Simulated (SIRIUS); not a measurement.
**MgTe under changes of volume**

One of the cells (26.787 Å³/atom); the others are scaled copies at fixed shape and fractional positions:

```xyz
2
Lattice="0.0000 2.9921 2.9921 2.9921 0.0000 2.9921 2.9921 2.9921 0.0000" Properties=species:S:1:pos:R:3 pbc="T T T"
Te    2.9921    2.9921    2.9921
Mg    0.0000    0.0000    0.0000
```

The cell comes from a database or a generator and needn't be the stable form of this composition.

* Program: SIRIUS 7.10.0
* Functional: PBEsol
* Potentials or basis: PseudoDojo 0.4.1 PBEsol standard (scalar relativistic)
* Cutoff: 1152 eV
* Density cutoff: 4606 eV
* k mesh: 8 × 8 × 8
* Occupations: fermi-dirac, width 0.05 eV
* Spin: no spin polarisation

```csv
volume (Å³/atom),energy over the lowest point (meV/atom),pressure (GPa),gap on the mesh (eV)
24.686,7.76,2.3,0.47
25.211,2.00,1.1,0.46
25.736,0.00,0.1,0.45
26.787,?,?,?
27.312,12.82,-2.6,0.42
27.837,22.37,-3.3,0.41
```

Question: What does the run at 26.787 Å³/atom give?

Answer: Energy over the lowest point 5.73 meV/atom; pressure -1.8 GPa; gap on the mesh 0.43 eV.

Worked out: A Birch-Murnaghan fit of order 3 (a polynomial in V^(-2/3)) to the other rows has its minimum at 25.78 Å³/atom with B0 = V·E''(V) = 50 GPa and B' = 4.2. It gives 5.73 meV/atom at 26.787 Å³/atom, against the run's 5.73, and -dE/dV = -1.8 GPa, against -1.8. A straight line through the other rows of the gap, of slope -0.5 eV per unit of ln V, gives 0.43 eV, against the run's 0.43.

Energies are extrapolated to zero smearing.

Caveats: spin-orbit coupling is left out, which moves the levels of the heavy elements.

A mesh can miss the band edges.

Run times: 6 timed runs behind this (PBEsol single point; inputs of 2 atoms) took 41 to 58 s of wall time each (median 54 s), on one thread of Arm Neoverse V2. The hosts were shared, so the times are rough.
